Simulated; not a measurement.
# Bi (C2/m): notebook

The runs below take Bi through single point, equation of state, with LDA.

Everything below comes from runs of the program. Logs are shortened: lines on timing, memory, paths and dates and some standing lists are left out, and cuts for length are marked.

**1. The structure**

Symmetry: C2/m, No. 12, monoclinic system. The conventional cell has a = 6.977 Å, b = 6.265 Å, c = 3.359 Å, α = 90.00°, β = 112.04°, γ = 90.00°. Around Bi (site symmetry m) lie 6 Bi at 3.21 to 3.45 Å.

This isn't the form of Bi at room conditions, which is rhombohedral.

**2. Single point, LDA, 31.98 Å³/atom (volume scaled by 0.94)**

input.yaml

```yaml
crystal:
  lattice:
    - [3.4173821397, -3.0686298933, 0.0]
    - [3.4173821397, 3.0686298933, 0.0]
    - [-1.2345086997, 0.0, 3.0499903288]
  atoms:
    - { symbol: Bi, position: [0.753061, 0.753061, 0.857382] }
    - { symbol: Bi, position: [0.246939, 0.246939, 0.142618] }
kpoints:
  mp_grid: { grid: [6, 6, 9] }
scf:
  occupations: { method: fermi_dirac, width: 0.05 }
hamiltonian:
  xc: lda
  pseudopotentials: { kind: all_electron, lapw: { basis_error: 0.001 } }
output:
  forces: true
  stress: true
  eigenvalues: true
```

Potentials or basis: all-electron LAPW, scalar-relativistic.

Started as:

```sh
dft run input.yaml --threads 1 --pin off --max-ram 3072MiB --backend cpu --events-out ev --progress --plain --runs-dir out
```

The log of the run:

```text
Warning: RAYON_NUM_THREADS=1 ignored (pool sized by the plan → 1); use --threads N
LAPW: plane waves up to 7.253 Å⁻¹, error target 1.0e-3 eV per atom; small_component_spin mean_spin; Bi in spheres of 1.573 Å, 37 of its electrons in bands, Dirac shells [] (how accurate: hamiltonian.pseudopotentials.lapw.basis_error, Limitations)
Engine: dft, x86_64-unknown-linux-gnu
Pseudopotentials: kind: all_electron
Pseudopotential: Bi, LAPW, valence charge 37, lapw/all_electron/scalar/gaussian/Bi, Koelling and Harmon's equation, gaussian nucleus
Functional definition: SPW92
  exchange = slater_x
  correlation = pw_c
Crystal: 2 atoms, lattice volume = 63.969 Å³
Basis set: ecut = 200.45175720288864 eV, 421 PW (Γ), exchange–correlation at level 2
Bands: 45, of which v1, the nominal top of the filled ones, is band 37 counted from 1 (36 counted from 0)
Symmetry: 4 space group operations
Space group: C2/m (ITA 12), of the structure as read, at distance tolerance 4.0e-5 Å
k-points: 97 of 324
Non-local potential: Bi, projectors of the file, none
Initial density: superposition of atomic densities (chi_scale 0.1, normalization cell)
Initial wavefunctions: plane waves of lowest kinetic energy (no species holds an atomic orbital)
Functional: x = slater, c = lda
iter 1 solved again at ethr=3.37e-5 eV; its pass at ethr=1.00e-1 eV (dr2=2.49e-2 eV) is discarded
SCF iter   1: F=—  HF=-1170790.992295 eV  |F-HF|=—  |Δ(HF+E_count)|=         —  Δρ=7.13e-3  dr2=2.51e-2  ethr=3.37e-5  ⟨swp⟩=3.1  Hψ=27630  notcnv=0
preconditioner: auto → LDOS  [metal: Δε(μ)=0.080 eV  Ē_g=23.225 eV  σ=0.050 eV  W_gap=0.36  n_scr=20 (ndim 8)  ℏωp=25.4 eV  f_vac=0.086  D(μ)=0.92/eV (n_scr^D=4)  β→1.0]
iter 2 solved again at ethr=6.01e-7 eV; its pass at ethr=3.37e-5 eV (dr2=4.44e-4 eV) is discarded
SCF iter   2: F=—  HF=-1170790.983941 eV  |F-HF|=—  |Δ(HF+E_count)|=   8.35e-3  Δρ=8.78e-4  dr2=4.45e-4  ethr=6.01e-7  ⟨swp⟩=2.0  Hψ=21622  notcnv=0
SCF iter   3: F=—  HF=-1170790.979359 eV  |F-HF|=—  |Δ(HF+E_count)|=   4.58e-3  Δρ=3.87e-4  dr2=6.06e-5  ethr=6.01e-7  ⟨swp⟩=3.0  Hψ=13794  notcnv=0
SCF iter   4: F=—  HF=-1170790.977926 eV  |F-HF|=—  |Δ(HF+E_count)|=   1.43e-3  Δρ=1.41e-4  dr2=8.05e-6  ethr=8.19e-8  ⟨swp⟩=2.0  Hψ=12734  notcnv=0
SCF iter   5: F=—  HF=-1170790.977855 eV  |F-HF|=—  |Δ(HF+E_count)|=   7.18e-5  Δρ=4.34e-5  dr2=6.43e-7  ethr=1.09e-8  ⟨swp⟩=2.3  Hψ=12768  notcnv=0
SCF iter   6: F=-1170790.977853 eV  HF=-1170790.977853 eV  |F-HF|=3.47e-8  |Δ(HF+E_count)|=   1.56e-6  Δρ=5.56e-6  dr2=1.36e-8  ethr=8.70e-10  ⟨swp⟩=2.5  Hψ=12793  notcnv=0
SCF 1 converged in 6 iterations: F = -1170790.977853 eV  dr2 = 1.36e-8
SCF converged after 6 iterations
Free energy (F): -1170790.977853 eV
Harris-Foulkes:  -1170790.977853 eV  (|F-HF|=3.47e-8)
Internal energy: -1170790.970056 eV  (E = F + TS)
E sigma→0 (E₀):  -1170790.973954 eV
Entropy (-TS):   -0.007797 eV (-3.899 meV/atom)
Fermi energy:    14.908786 eV
--- Per-component energies (eV) ---
  E_band       = -5276.189828
  E_kinetic    = 1354956.482364
  E_xc         = -20985.420985
  E_electrostatic = -2504762.031435  (all electrons and nuclei)
  E_smearing   = -0.007797  (= −TS)
  E_closure    = 0.000000  (closes the sum)
  E_atoms      = -1170781.911267  (free atoms, spherical and without spin; not in F)
  Σ components = -1170790.977853   (vs F -1170790.977853, Δ=0.00e0)
  Basis errors (estimates in eV, not in F): energy 3.2e-4 per atom: plane waves 3.1e-4 (1.7e-4 summed), levels above the bands 1.4e-87, relativity 9.4e-9, radial functions 1.1e-5, core shells 1.6e-8; eigenvalues (radial functions only) 1.6e-6; not estimated: angular momenta, meshes, grids; target (lapw.basis_error) 1.0e-3; muffin-tin radii Bi 1.573 Å
--- Forces (eV/Å), atoms counted from 1 ---
  atom   1  Bi     0.00401437     0.00000000     0.00066280
  atom   2  Bi    -0.00401437    -0.00000000    -0.00066280
  max |Σ_I F_I| component: 1.08e-19 eV/Å
--- Stress (GPa, compression-positive) ---
       -0.581916       0.000000      -0.171938
        0.000000      -1.375430      -0.000000
       -0.171938      -0.000000       0.026212
  P = ⅓ Tr σ = -0.6437 GPa (-6.437 kbar)
--- Band table (eV; the first three rows and the last of 97) ---
  k-point 0: bands = ["-138.3320", "-138.3319", "-133.5788", "-133.5788", "-133.5788", "-133.5788", "-133.5744", "-133.5744", "-133.5741", "-133.5741", "-133.5710", "-133.5710", "-133.5704", "-133.5704", "-133.5694", "-133.5694", "-76.4539", "-76.4531", "-76.4530", "-76.4506", "-76.4372", "-76.4341", "-8.0515", "-8.0088", "-7.9581", "-7.9299", "-7.8210", "-7.7944", "-7.7731", "-7.7627", "-7.7245", "-7.6221", "1.3445", "5.7068", "11.5967", "11.8917", "17.6118", "18.0937", "18.8113", "19.2498", "19.4251", "22.0438", "23.4370", "23.9425", "24.4801"]
  k-point 1: bands = ["-138.3320", "-138.3319", "-133.5788", "-133.5788", "-133.5788", "-133.5788", "-133.5744", "-133.5744", "-133.5741", "-133.5741", "-133.5710", "-133.5710", "-133.5704", "-133.5704", "-133.5694", "-133.5694", "-76.4538", "-76.4534", "-76.4533", "-76.4506", "-76.4371", "-76.4341", "-8.0443", "-7.9818", "-7.9254", "-7.9246", "-7.8299", "-7.8043", "-7.7845", "-7.7723", "-7.7269", "-7.6272", "1.5301", "5.7550", "11.7179", "12.1824", "16.9498", "17.8397", "17.9990", "18.3179", "18.8235", "22.6815", "23.3717", "23.6491", "24.2108"]
  k-point 2: bands = ["-138.3320", "-138.3319", "-133.5788", "-133.5788", "-133.5788", "-133.5788", "-133.5744", "-133.5744", "-133.5741", "-133.5741", "-133.5710", "-133.5710", "-133.5704", "-133.5704", "-133.5694", "-133.5694", "-76.4542", "-76.4540", "-76.4538", "-76.4506", "-76.4369", "-76.4342", "-8.0258", "-7.9149", "-7.9108", "-7.8521", "-7.8509", "-7.8244", "-7.8135", "-7.7901", "-7.7336", "-7.6414", "2.0737", "5.8898", "12.0677", "12.9439", "14.3010", "16.0214", "17.5426", "18.1784", "18.8832", "22.3250", "22.3426", "23.9414", "24.7574"]
  k-point 96: bands = ["-138.3320", "-138.3319", "-133.5788", "-133.5788", "-133.5788", "-133.5788", "-133.5744", "-133.5744", "-133.5741", "-133.5741", "-133.5710", "-133.5710", "-133.5704", "-133.5704", "-133.5694", "-133.5694", "-76.4556", "-76.4553", "-76.4538", "-76.4504", "-76.4366", "-76.4344", "-7.9450", "-7.9049", "-7.8899", "-7.8773", "-7.8640", "-7.8277", "-7.7850", "-7.7735", "-7.6876", "-7.6756", "4.5021", "5.4036", "10.9061", "12.1514", "12.2969", "14.0228", "16.2334", "17.0393", "21.3061", "23.5111", "23.6776", "24.2623", "25.8816"]
```

Wall time 30 s (1 thread of Intel Xeon at 2.70GHz, shared host); peak memory 0.48 GiB.

Results:

| Property | Result |
| --- | --- |
| Free energy | -1170790.9779 eV |
| Pressure | -0.6 GPa |
| Largest force | 0.004 eV/Å |
| Band gap on the k mesh | none (metal or under the smearing width) |

Caveat: spin-orbit coupling is left out, which moves the levels of the heavy elements.

**3. Single point, LDA, 32.66 Å³/atom (volume scaled by 0.96)**

Edit input.yaml of step 2 so:

```diff
@@ -2,5 +2,5 @@
   lattice:
-    - [3.4173821397, -3.0686298933, 0.0]
-    - [3.4173821397, 3.0686298933, 0.0]
-    - [-1.2345086997, 0.0, 3.0499903288]
+    - [3.441449004, -3.090240675, 0.0]
+    - [3.441449004, 3.090240675, 0.0]
+    - [-1.2432027094, 0.0, 3.0714698416]
   atoms:
```

Potentials or basis: all-electron LAPW, scalar-relativistic.

Started as:

```sh
dft run input.yaml --threads 1 --pin off --max-ram 3072MiB --backend cpu --events-out ev --progress --plain --runs-dir out
```

Run time: 42 s. Hardware: 1 thread of Intel Xeon at 2.70GHz, shared host; peak memory 0.48 GiB.

It converged, with:

```
Free energy            : -1170790.9675 eV
Pressure               : -1.8 GPa
Largest force          : 0.035 eV/Å
Band gap on the k mesh : none (metal or under the smearing width)
```

Caveat: spin-orbit coupling is left out, which moves the levels of the heavy elements.

**4. Single point, LDA, 33.35 Å³/atom (volume scaled by 0.98)**

Edit input.yaml of step 3 so:

```diff
@@ -2,5 +2,5 @@
   lattice:
-    - [3.441449004, -3.090240675, 0.0]
-    - [3.441449004, 3.090240675, 0.0]
-    - [-1.2432027094, 0.0, 3.0714698416]
+    - [3.4651838851, -3.1115533531, 0.0]
+    - [3.4651838851, 3.1115533531, 0.0]
+    - [-1.2517767921, 0.0, 3.0926530616]
   atoms:
```

Started as:

```sh
dft run input.yaml --threads 1 --pin off --max-ram 3072MiB --backend cpu --events-out ev --progress --plain --runs-dir out
```

It took 30 s on 1 thread of Intel Xeon at 2.70GHz, shared host; peak memory 0.48 GiB.

Results (log left out):

```
Free energy            : -1170790.9482 eV
Pressure               : -2.8 GPa
Largest force          : 0.063 eV/Å
Band gap on the k mesh : none (metal or under the smearing width)
```

Caveat: spin-orbit coupling is left out, which moves the levels of the heavy elements.

**5. Single point, LDA, 34.03 Å³/atom**

Edit input.yaml of step 4 so:

```diff
@@ -2,5 +2,5 @@
   lattice:
-    - [3.4651838851, -3.1115533531, 0.0]
-    - [3.4651838851, 3.1115533531, 0.0]
-    - [-1.2517767921, 0.0, 3.0926530616]
+    - [3.488598, -3.132578, 0.0]
+    - [3.488598, 3.132578, 0.0]
+    - [-1.260235, 0.0, 3.11355]
   atoms:
```

Started as:

```sh
dft run input.yaml --threads 1 --pin off --max-ram 3072MiB --backend cpu --events-out ev --progress --plain --runs-dir out
```

Wall time 29 s (1 thread of Intel Xeon at 2.70GHz, shared host); peak memory 0.48 GiB.

It converged, with:

```yaml
Free_energy: -1170790.9209 eV
Pressure: -3.6 GPa
Largest_force: 0.091 eV/Å
Band_gap_on_the_k_mesh: none (metal or under the smearing width)
```

Caveat: spin-orbit coupling is left out, which moves the levels of the heavy elements.

**6. Single point, LDA, 34.71 Å³/atom (volume scaled by 1.02)**

Edit input.yaml of step 5 so:

```diff
@@ -2,5 +2,5 @@
   lattice:
-    - [3.488598, -3.132578, 0.0]
-    - [3.488598, 3.132578, 0.0]
-    - [-1.260235, 0.0, 3.11355]
+    - [3.5117019713, -3.1533241543, 0.0]
+    - [3.5117019713, 3.1533241543, 0.0]
+    - [-1.2685811704, 0.0, 3.1341701374]
   atoms:
```

Potentials or basis: all-electron LAPW, scalar-relativistic.

Started as:

```sh
dft run input.yaml --threads 1 --pin off --max-ram 3072MiB --backend cpu --events-out ev --progress --plain --runs-dir out
```

Wall time 29 s (1 thread of Intel Xeon at 2.70GHz, shared host); peak memory 0.48 GiB.

It converged, with:

| Item | Value |
| --- | --- |
| Free energy | -1170790.8865 eV |
| Pressure | -4.4 GPa |
| Largest force | 0.116 eV/Å |
| Band gap on the k mesh | none (metal or under the smearing width) |

Caveat: spin-orbit coupling is left out, which moves the levels of the heavy elements.

**7. Single point, LDA, 35.39 Å³/atom (volume scaled by 1.04)**

Edit input.yaml of step 6 so:

```diff
@@ -2,5 +2,5 @@
   lattice:
-    - [3.5117019713, -3.1533241543, 0.0]
-    - [3.5117019713, 3.1533241543, 0.0]
-    - [-1.2685811704, 0.0, 3.1341701374]
+    - [3.5345058698, -3.1738008589, 0.0]
+    - [3.5345058698, 3.1738008589, 0.0]
+    - [-1.2768189413, 0.0, 3.1545224618]
   atoms:
```

Started as:

```sh
dft run input.yaml --threads 1 --pin off --max-ram 3072MiB --backend cpu --events-out ev --progress --plain --runs-dir out
```

It took 39 s on 1 thread of Intel Xeon at 2.70GHz, shared host; peak memory 0.48 GiB.

Results (log left out):

```
Free energy            : -1170790.8460 eV
Pressure               : -5.1 GPa
Largest force          : 0.140 eV/Å
Band gap on the k mesh : none (metal or under the smearing width)
```

Caveat: spin-orbit coupling is left out, which moves the levels of the heavy elements.

**8. Single point, LDA, 36.07 Å³/atom (volume scaled by 1.06)**

Edit input.yaml of step 7 so:

```diff
@@ -2,5 +2,5 @@
   lattice:
-    - [3.5345058698, -3.1738008589, 0.0]
-    - [3.5345058698, 3.1738008589, 0.0]
-    - [-1.2768189413, 0.0, 3.1545224618]
+    - [3.5570192531, -3.194016696, 0.0]
+    - [3.5570192531, 3.194016696, 0.0]
+    - [-1.2849517653, 0.0, 3.1746155033]
   atoms:
```

Started as:

```sh
dft run input.yaml --threads 1 --pin off --max-ram 3072MiB --backend cpu --events-out ev --progress --plain --runs-dir out
```

Wall time 40 s (1 thread of Intel Xeon at 2.70GHz, shared host); peak memory 0.48 GiB.

Results (log left out):

```
Free energy            : -1170790.7999 eV
Pressure               : -5.7 GPa
Largest force          : 0.163 eV/Å
Band gap on the k mesh : none (metal or under the smearing width)
```

Caveat: spin-orbit coupling is left out, which moves the levels of the heavy elements.

**9. Equation of state, LDA**

Potentials or basis: all-electron LAPW, scalar-relativistic.

This step only gathers the single runs of the series.

What came out:

```
Equilibrium volume                        : 31.63 Å³/atom (rough: see the caveat)
Bulk modulus at fixed shape and positions : 59 GPa (rough)
```

Energy against volume, from the lowest point:
| volume (Å³/atom) | energy (meV/atom) |
| --- | --- |
| 31.984 | 0.00 |
| 32.665 | 5.18 |
| 33.345 | 14.85 |
| 34.026 | 28.50 |
| 34.706 | 45.66 |
| 35.387 | 65.94 |
| 36.067 | 88.95 |

Caveat: the minimum lies near or beyond the end of the volumes run; the cell was scaled at fixed shape and fractional positions, which overstates the stiffness of a crystal with free parameters, most of all of layers and chains; spin-orbit coupling is left out, which moves the levels of the heavy elements.
